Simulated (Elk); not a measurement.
Where the states of SrPd lie

```cif
data_structure
_symmetry_space_group_name_H-M 'Cmcm'
_symmetry_Int_Tables_number 63
_cell_length_a 4.2523
_cell_length_b 11.3394
_cell_length_c 4.5218
_cell_angle_alpha 90.000
_cell_angle_beta 90.000
_cell_angle_gamma 90.000
_cell_volume 218.04
loop_
_atom_site_label
_atom_site_type_symbol
_atom_site_symmetry_multiplicity
_atom_site_Wyckoff_symbol
_atom_site_fract_x
_atom_site_fract_y
_atom_site_fract_z
_atom_site_occupancy
Sr1 Sr 4 c 0.50000 0.63931 0.75000 1
Pd1 Pd 4 c 0.50000 0.92941 0.75000 1
```

The runs use the primitive cell with vectors (2.126, -5.670, 0.000), (2.126, 5.670, 0.000), (0.000, 0.000, 4.522) Å, to which the k mesh refers.

It takes space group Cmcm (No. 63, orthorhombic). Conventional cell: a = 4.252 Å, b = 11.339 Å, c = 4.522 Å, α = 90.00°, β = 90.00°, γ = 90.00°. Sr (site symmetry m2m) is surrounded by 7 Pd at 3.19 to 3.29 Å. Pd (site symmetry m2m) has 2 Pd at 2.77 Å as nearest neighbours.

Structure from Materials Project entry mp-999143 (possibly hypothetical), not relaxed further.

Spin polarisation is left out, and whether a magnetic state lies lower isn't shown here.

The calculation used DFT, PBE, all-electron APW+lo, Dirac cores, scalar-relativistic bands in Elk 11.2.3 with local patches.

Numerical set-up: a Γ-centred 7×7×7 k mesh, Fermi–Dirac smearing of 0.0272 eV, R·Kmax = 8 on the mean sphere radius, lmax = 10, no spin polarisation; local orbitals for empty d or f shells were added to the species files; no run of a second program bears this one out, and levels, gaps and moments can depend on Elk's basis and start.

States per eV and cell, averaged over 0.6 eV, from -4.9 to 5.9 eV, with energies (bin centres) from the Fermi level; empty bins are left out. The partial columns, the largest 3 alone, are parts inside the muffin-tin spheres by angular momentum, or the part between the spheres (interstitial), summed over atoms of an element.

| E (eV) | total | Pd d | interstitial | Sr d |
| --- | --- | --- | --- | --- |
| -4.8 | 0.02 | 0.00 | 0.02 | 0.00 |
| -4.2 | 0.34 | 0.02 | 0.22 | 0.00 |
| -3.6 | 1.74 | 0.65 | 0.75 | 0.02 |
| -3.0 | 9.85 | 6.90 | 2.35 | 0.11 |
| -2.4 | 10.02 | 7.25 | 2.29 | 0.13 |
| -1.9 | 9.58 | 7.29 | 1.85 | 0.11 |
| -1.3 | 6.23 | 4.83 | 1.11 | 0.07 |
| -0.7 | 2.63 | 0.94 | 1.20 | 0.11 |
| -0.1 | 1.27 | 0.28 | 0.68 | 0.09 |
| 0.5 | 1.58 | 0.21 | 0.97 | 0.12 |
| 1.0 | 2.51 | 0.27 | 1.59 | 0.28 |
| 1.6 | 3.16 | 0.26 | 2.02 | 0.47 |
| 2.2 | 4.65 | 0.37 | 2.88 | 0.87 |
| 2.8 | 3.63 | 0.38 | 2.08 | 0.86 |
| 3.3 | 2.89 | 0.32 | 1.56 | 0.84 |
| 3.9 | 1.95 | 0.20 | 1.02 | 0.63 |
| 4.5 | 1.48 | 0.12 | 0.76 | 0.53 |
| 5.1 | 3.61 | 0.25 | 1.70 | 1.53 |
| 5.7 | 4.59 | 0.25 | 2.02 | 2.17 |

**Question.** Which of the resolved shells contributes most within 0.3 eV of the Fermi level?

**Answer.** Pd d, with 18 % of all states there; Pd s follows with 9 %.

**Question.** Where is the centre of the filled Pd d states between -15 eV and the top of the filled states?

**Answer.** -2.18 eV from the Fermi level.

The Elk run behind this (4 atoms in its input) needed 9.5 min of wall time on one thread of Arm Neoverse N1. Launch command: `OMP_NUM_THREADS=1 elk`. The host was shared with other jobs, which can slow a run.
